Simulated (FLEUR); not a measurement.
# YCl (R-3m) in FLEUR: a series of runs

The runs below take YCl through band structure, equation of state, with LDA.

All numbers are computed with FLEUR MaX-R8.1 (later development tree); they aren't measurements. Logs are shortened: lines on timing, memory, paths and dates and some standing lists are left out, and cuts for length are marked.

### 1 The structure

It takes space group R-3m (No. 166, trigonal). Conventional cell: a = 3.752 Å, b = 3.752 Å, c = 27.525 Å, α = 90.00°, β = 90.00°, γ = 120.00°. Around Y (site symmetry 3m) lie 3 Cl at 2.75 Å. Cl (site symmetry 3m) has 3 Y at 2.75 Å as nearest neighbours.

### 2 Band structure, LDA

Input file inp.xml:

```xml
<?xml version="1.0" encoding="UTF-8" standalone="no"?>
<fleurInput fleurInputVersion="0.39">
   <comment>
      YCl                                                                                                 
   </comment>
   <calculationSetup>
      <cutoffs Kmax="4.76" Gmax="14.7" GmaxXC="14.7" numbands="0"/>
      <scfLoop itmax="60" minDistance="0.00001" maxIterBroyd="15" imix="Anderson" alpha="0.05" precondParam="0.0" spinf="2.0" sdNocoIR="T"/>
      <coreElectrons ctail="T" frcor="F" kcrel="0" coretail_lmax="0"/>
      <xcFunctional name="vwn" relativisticCorrections="F"/>
      <magnetism jspins="1"/>
      <soc l_soc="F" theta="0.0" phi="0.0" spav="F"/>
      <expertModes spex="0" secvar="F"/>
      <geometryOptimization l_f="F" forcealpha="1.0" forcemix="BFGS" epsdisp="0.00001" epsforce="0.00001"/>
      <ldaU l_linMix="F" mixParam="0.05" spinf="1.0"/>
   </calculationSetup>
   <cell>
      <bzIntegration valenceElectrons="36.0" mode="hist" fermiSmearingEnergy="0.00183747">
         <kPointListSelection listName="default-1"/>
         <!-- k-points included here -->
         <xi:include xmlns:xi="http://www.w3.org/2001/XInclude" href="kpts.xml"> </xi:include>
      </bzIntegration>
      <!-- symmetry operations included here -->
      <xi:include xmlns:xi="http://www.w3.org/2001/XInclude" href="sym.xml"> </xi:include>
      <bulkLattice scale="1.0">
[... 34 lines left out ...]
         <lo type="SCLO" l="0" n="3" eDeriv="2"/>
         <lo type="SCLO" l="1" n="3" eDeriv="2"/>
         <lo type="SCLO" l="2" n="3" eDeriv="2"/>
         <lo type="SCLO" l="3" n="4" eDeriv="2"/>
      </species>
   </atomSpecies>
   <atomGroups>
      <atomGroup species="Yttrium (Y)">
         <relPos label="                   1">-.2168300000 -.2168300000 -.2168300000</relPos>
         <relPos label="                   2">.2168300000 .2168300000 .2168300000</relPos>
         <force calculate="T" relaxXYZ="TTT"/>
      </atomGroup>
      <atomGroup species="Chlorine (Cl)">
         <relPos label="                   3">-.3883000000 -.3883000000 -.3883000000</relPos>
         <relPos label="                   4">.3883000000 .3883000000 .3883000000</relPos>
         <force calculate="T" relaxXYZ="TTT"/>
      </atomGroup>
   </atomGroups>
   <output dos="F" band="F" slice="F">
      <checks vchk="F" cdinf="F"/>
      <bandDOS minEnergy="-.5*Htr" maxEnergy="0.5*Htr" sigma="0.015" storeEVData="T"/>
      <vacuumDOS vacdos="F" integ="F" star="F" nstars="0" locx1="0.0" locy1="0.0" locx2="0.0" locy2="0.0" nstm="0" tworkf="0.0"/>
      <unfoldingBand unfoldBand="F" supercellX="1" supercellY="1" supercellZ="1"/>
      <plotting iplot="0" polar="F">
         <plot TwoD="T" vec1="  1.0  0.0  0.0" vec2="  0.0  1.0  0.0" vec3="  0.0  0.0  1.0" zero="  0.0  0.0  0.0" file="plot"/>
      </plotting>
      <chargeDensitySlicing numkpt="0" minEigenval="0.0" maxEigenval="0.0" nnne="0" pallst="F"/>
      <specialOutput eonly="F"/>
      <moessbauerParams electricFieldGradient="T" isomerShift="T" coreHyperfine="T" valenceHyperfine="T"/>
      <magneticCircularDichroism mcd="F" energyLo="-10.0" energyUp="0.0"/>
   </output>
  <!-- We include the file relax.xml here to enable relaxations (see documentation) -->
  <xi:include xmlns:xi="http://www.w3.org/2001/XInclude" href="relax.xml"> <xi:fallback/> </xi:include>
</fleurInput>
```

Input file crystal.txt:

```
YCl
&input cartesian=F /
1.8761500000  1.0831957075  9.1750000000
-1.8761500000  1.0831957075  9.1750000000
0.0000000000  -2.1663914151  9.1750000000
1.8897261246
1.0 1.0 1.0

4
39 0.7831700000  0.7831700000  0.7831700000
39 0.2168300000  0.2168300000  0.2168300000
17 0.6117000000  0.6117000000  0.6117000000
17 0.3883000000  0.3883000000  0.3883000000

&kpt div1=8 div2=8 div3=8 gamma=T /
```

Input file inp.xml (bands):

```
<?xml version="1.0" encoding="UTF-8" standalone="no"?>
<fleurInput fleurInputVersion="0.39">
   <comment>
      YCl                                                                                                 
   </comment>
   <calculationSetup>
      <cutoffs Kmax="4.76" Gmax="14.7" GmaxXC="14.7" numbands="0"/>
      <scfLoop itmax="60" minDistance="0.00001" maxIterBroyd="15" imix="Anderson" alpha="0.05" precondParam="0.0" spinf="2.0" sdNocoIR="T"/>
      <coreElectrons ctail="T" frcor="F" kcrel="0" coretail_lmax="0"/>
      <xcFunctional name="vwn" relativisticCorrections="F"/>
      <magnetism jspins="1"/>
      <soc l_soc="F" theta="0.0" phi="0.0" spav="F"/>
      <expertModes spex="0" secvar="F"/>
      <geometryOptimization l_f="F" forcealpha="1.0" forcemix="BFGS" epsdisp="0.00001" epsforce="0.00001"/>
      <ldaU l_linMix="F" mixParam="0.05" spinf="1.0"/>
   </calculationSetup>
   <cell>
      <bzIntegration valenceElectrons="36.0" mode="hist" fermiSmearingEnergy="0.00183747">
         <kPointListSelection listName="path-1"/>
         <!-- k-points included here -->
         <xi:include xmlns:xi="http://www.w3.org/2001/XInclude" href="kpts.xml"> </xi:include>
      </bzIntegration>
      <!-- symmetry operations included here -->
      <xi:include xmlns:xi="http://www.w3.org/2001/XInclude" href="sym.xml"> </xi:include>
      <bulkLattice scale="1.0">
         <bravaisMatrix>
[... 33 lines left out ...]
         <lo type="SCLO" l="0" n="3" eDeriv="2"/>
         <lo type="SCLO" l="1" n="3" eDeriv="2"/>
         <lo type="SCLO" l="2" n="3" eDeriv="2"/>
         <lo type="SCLO" l="3" n="4" eDeriv="2"/>
      </species>
   </atomSpecies>
   <atomGroups>
      <atomGroup species="Yttrium (Y)">
         <relPos label="                   1">-.2168300000 -.2168300000 -.2168300000</relPos>
         <relPos label="                   2">.2168300000 .2168300000 .2168300000</relPos>
         <force calculate="T" relaxXYZ="TTT"/>
      </atomGroup>
      <atomGroup species="Chlorine (Cl)">
         <relPos label="                   3">-.3883000000 -.3883000000 -.3883000000</relPos>
         <relPos label="                   4">.3883000000 .3883000000 .3883000000</relPos>
         <force calculate="T" relaxXYZ="TTT"/>
      </atomGroup>
   </atomGroups>
   <output dos="F" band="T" slice="F">
      <checks vchk="F" cdinf="F"/>
      <bandDOS minEnergy="-.5*Htr" maxEnergy="0.5*Htr" sigma="0.015" storeEVData="T"/>
      <vacuumDOS vacdos="F" integ="F" star="F" nstars="0" locx1="0.0" locy1="0.0" locx2="0.0" locy2="0.0" nstm="0" tworkf="0.0"/>
      <unfoldingBand unfoldBand="F" supercellX="1" supercellY="1" supercellZ="1"/>
      <plotting iplot="0" polar="F">
         <plot TwoD="T" vec1="  1.0  0.0  0.0" vec2="  0.0  1.0  0.0" vec3="  0.0  0.0  1.0" zero="  0.0  0.0  0.0" file="plot"/>
      </plotting>
      <chargeDensitySlicing numkpt="0" minEigenval="0.0" maxEigenval="0.0" nnne="0" pallst="F"/>
      <specialOutput eonly="F"/>
      <moessbauerParams electricFieldGradient="T" isomerShift="T" coreHyperfine="T" valenceHyperfine="T"/>
      <magneticCircularDichroism mcd="F" energyLo="-10.0" energyUp="0.0"/>
   </output>
  <!-- We include the file relax.xml here to enable relaxations (see documentation) -->
  <xi:include xmlns:xi="http://www.w3.org/2001/XInclude" href="relax.xml"> <xi:fallback/> </xi:include>
</fleurInput>
```

Potentials or basis: all-electron, FLAPW.

On the command line:

```bash
$ inpgen -f crystal.txt -profile fastHighL
$ # inp.xml edited to the form shown
$ fleur_MPI
$ fleur_MPI   # second run, on inp.xml (bands)
```

What it wrote:

```text
Welcome to FLEUR        (www.flapw.de)
      MaX-Release 8.1          (www.max-centre.eu)

 ========== k-point set info ==========
 Selected k-point list: default-1
 k-point list type: mesh
 8 x 8 x 8
 Number of k points: 65

 ------------Calculation Setup---------------------------
 Number of MPI-tasks      :            1
 Number of PE/node        :            1
 Number of OMP-threads    :            1
 Most efficient MPI parallelization for:
           1           5          13          65
 Additional eigenvalue parallelization possible
 Number of basis functions:         1556
 Approximate size of matrices (H+S) per k-point:         0.036 GB
 --------------------------------------------------------
 Iteration:     1   Distance:       4.32510598 me/bohr^3
 Iteration:     2   Distance:       3.95653734 me/bohr^3
 Iteration:     3   Distance:       1.64407354 me/bohr^3
 Iteration:     4   Distance:       0.64209176 me/bohr^3
 Iteration:     5   Distance:       0.41815267 me/bohr^3
 Iteration:     6   Distance:       0.22476596 me/bohr^3
 Iteration:     7   Distance:       0.02991603 me/bohr^3
 Iteration:     8   Distance:       0.01900985 me/bohr^3
 Iteration:     9   Distance:       0.00509196 me/bohr^3
 Iteration:    10   Distance:       0.00487303 me/bohr^3
 Iteration:    11   Distance:       0.00142054 me/bohr^3
 Iteration:    12   Distance:       0.00064560 me/bohr^3
 Iteration:    13   Distance:       0.00059410 me/bohr^3
 Iteration:    14   Distance:       0.00005782 me/bohr^3
 Iteration:    15   Distance:       0.00003470 me/bohr^3
 Iteration:    16   Distance:       0.00003060 me/bohr^3
 Iteration:    17   Distance:       0.00001412 me/bohr^3
 Iteration:    18   Distance:       0.00000632 me/bohr^3

 ********************************************************************
 Run finished successfully
 Stop message:
   all done
 ********************************************************************
```

Wall time 26 min (1 thread of Arm Neoverse V2, shared host); peak memory 0.28 GiB.

Results:

```
Free energy                                           : -209106.5850 eV
Band gap along the path                               : none (metal or under the smearing width)
Valence electrons inside the program's atomic spheres : Y 8.88; Cl 5.25 (radii Y 2.66, Cl 2.06 bohr)
```

Levels at the corners of the path, in eV from the Fermi level:
| point | band 16 | band 17 | band 18 | band 19 | band 20 | band 21 |
| --- | --- | --- | --- | --- | --- | --- |
| Γ | -4.13 | -2.04 | 0.05 | 1.69 | 1.69 | 1.95 |
| L | -4.41 | -0.50 | -0.26 | -0.03 | 1.03 | 2.45 |
| B1 | -4.61 | -0.38 | -0.02 | 0.00 | 2.33 | 2.49 |
| B | -4.61 | -0.38 | -0.02 | 0.00 | 2.33 | 2.49 |
| Z | -4.16 | -1.63 | -0.27 | 1.65 | 1.65 | 1.83 |
| Γ | -4.13 | -2.04 | 0.05 | 1.69 | 1.69 | 1.95 |
| X | -4.61 | -0.38 | -0.01 | -0.01 | 2.34 | 2.49 |
| Q | -4.61 | -0.38 | -0.01 | -0.01 | 2.34 | 2.49 |
| F | -4.38 | -0.64 | -0.13 | -0.07 | 1.15 | 2.40 |
| P1 | -4.38 | -0.62 | -0.15 | -0.06 | 1.12 | 2.42 |
| Z | -4.16 | -1.63 | -0.27 | 1.65 | 1.65 | 1.83 |
| L | -4.41 | -0.50 | -0.26 | -0.03 | 1.03 | 2.45 |
| P | -4.38 | -0.62 | -0.15 | -0.06 | 1.12 | 2.42 |

Core levels (eV from the Fermi level):
| atom | levels |
| --- | --- |
| 1 Y | 1s1/2 -16829.7, 2s1/2 -2301.8, 2p1/2 -2102.3, 2p3/2 -2025.7, 3s1/2 -362.3, 3p1/2 -288.9, 3p3/2 -276.9, 3d3/2 -147.2, 3d5/2 -145.1 |
| 2 Y | 1s1/2 -16829.7, 2s1/2 -2301.8, 2p1/2 -2102.3, 2p3/2 -2025.7, 3s1/2 -362.3, 3p1/2 -288.9, 3p3/2 -276.9, 3d3/2 -147.2, 3d5/2 -145.1 |
| 3 Cl | 1s1/2 -2736.2, 2s1/2 -246.4, 2p1/2 -187.4, 2p3/2 -185.7 |
| 4 Cl | 1s1/2 -2736.2, 2s1/2 -246.4, 2p1/2 -187.4, 2p3/2 -185.7 |

### 3 Equation of state, LDA, 26.29 Å³/atom (volume scaled by 0.94)

Changes to inp.xml since step 2:

```diff
@@ -6,3 +6,3 @@
    <calculationSetup>
-      <cutoffs Kmax="4.76" Gmax="14.7" GmaxXC="14.7" numbands="0"/>
+      <cutoffs Kmax="4.9" Gmax="15.2" GmaxXC="15.2" numbands="0"/>
       <scfLoop itmax="60" minDistance="0.00001" maxIterBroyd="15" imix="Anderson" alpha="0.05" precondParam="0.0" spinf="2.0" sdNocoIR="T"/>
@@ -24,3 +24,3 @@
       <xi:include xmlns:xi="http://www.w3.org/2001/XInclude" href="sym.xml"> </xi:include>
-      <bulkLattice scale="1.0">
+      <bulkLattice scale="0.9795861087">
          <bravaisMatrix>
@@ -50,3 +50,3 @@
       <species name="Chlorine (Cl)" element="Cl" atomicNumber="17">
-         <mtSphere radius="2.06" gridPoints="681" logIncrement="0.017"/>
+         <mtSphere radius="2.0" gridPoints="681" logIncrement="0.017"/>
          <atomicCutoffs lmax="8" lnonsphr="8"/>
```

Potentials or basis: all-electron, FLAPW.

On the command line:

```bash
$ inpgen -f crystal.txt -profile fastHighL
$ # inp.xml edited to the form shown
$ fleur_MPI
```

It took 25 min on 1 thread of Arm Neoverse V2, shared host; peak memory 0.29 GiB.

Results (log left out):

* Free energy: -209106.6326 eV
* Band gap on the k mesh: none (metal or under the smearing width)
* Valence electrons inside the program's atomic spheres: Y 8.95; Cl 5.08 (radii Y 2.66, Cl 2.0 bohr)

### 4 Equation of state, LDA, 26.85 Å³/atom (volume scaled by 0.96)

Changes to inp.xml since step 3:

```diff
@@ -24,3 +24,3 @@
       <xi:include xmlns:xi="http://www.w3.org/2001/XInclude" href="sym.xml"> </xi:include>
-      <bulkLattice scale="0.9795861087">
+      <bulkLattice scale="0.9864848297">
          <bravaisMatrix>
```

On the command line:

```bash
$ inpgen -f crystal.txt -profile fastHighL
$ # inp.xml edited to the form shown
$ fleur_MPI
```

Wall time 25 min (1 thread of Arm Neoverse V2, shared host); peak memory 0.29 GiB.

Results (log left out):

* Free energy: -209106.6308 eV
* Band gap on the k mesh: none (metal or under the smearing width)
* Valence electrons inside the program's atomic spheres: Y 8.93; Cl 5.07 (radii Y 2.66, Cl 2.0 bohr)

### 5 Equation of state, LDA, 27.97 Å³/atom

Changes to inp.xml since step 4:

```diff
@@ -24,3 +24,3 @@
       <xi:include xmlns:xi="http://www.w3.org/2001/XInclude" href="sym.xml"> </xi:include>
-      <bulkLattice scale="0.9864848297">
+      <bulkLattice scale="1.0000000000">
          <bravaisMatrix>
```

On the command line:

```bash
$ inpgen -f crystal.txt -profile fastHighL
$ # inp.xml edited to the form shown
$ fleur_MPI
```

Wall time 25 min (1 thread of Arm Neoverse V2, shared host); peak memory 0.31 GiB.

Results (log left out):

```yaml
Free_energy: -209106.5851 eV
Band_gap_on_the_k_mesh: none (metal or under the smearing width)
Valence_electrons_inside_the_program's_atomic_spheres: Y 8.88; Cl 5.06 (radii Y 2.66, Cl 2.0 bohr)
```
